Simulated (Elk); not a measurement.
# SiO2 in Elk: the effect of functional

SiO2:

```
Si O
1.0
     4.23317    0.00000    0.00000
     0.00000    4.23317    0.00000
     0.00000    0.00000    2.69349
Si O
2 4
Cartesian
  0.0000 0.0000 0.0000
  2.1166 2.1166 1.3467
  3.4155 0.8177 1.3467
  1.2989 1.2989 0.0000
  0.8177 3.4155 1.3467
  2.9343 2.9343 0.0000
```

The cell comes from a database or a generator and needn't be the stable form of this composition.

Alike in all runs:

| Property | Result |
| --- | --- |
| Program | Elk 11.2.3 (patched build) |
| Task | band structure |
| Potentials or basis | APW+lo |
| rgkmax | 8 |
| k mesh | 6 × 6 × 10 |
| Occupations | fermi-dirac, width 0.05 eV |
| Spin | no spin polarisation |

Problem. One run gave: gap on the mesh 6.81 eV. Which functional did it use?
A. PBEsol
B. LDA
C. TB-mBJ

Solution. C.

```tsv
functional	gap on the mesh (eV)
PBEsol	4.97
LDA	4.98
TB-mBJ	6.81
```

Caveats: some core charge leaks from the spheres; this is a model potential without an energy functional, so only levels have meaning (some runs).

Wall time of the runs with 6 atoms in the input: LDA band structure, 62 s; PBEsol band structure, 66 s; TB-mBJ band structure, 2.8 min. They ran on 8 threads of Intel Xeon Platinum 8488C (Sapphire Rapids). The times give a sense of scale, and aren't a controlled comparison. The hosts were shared with other jobs, which can slow a run.
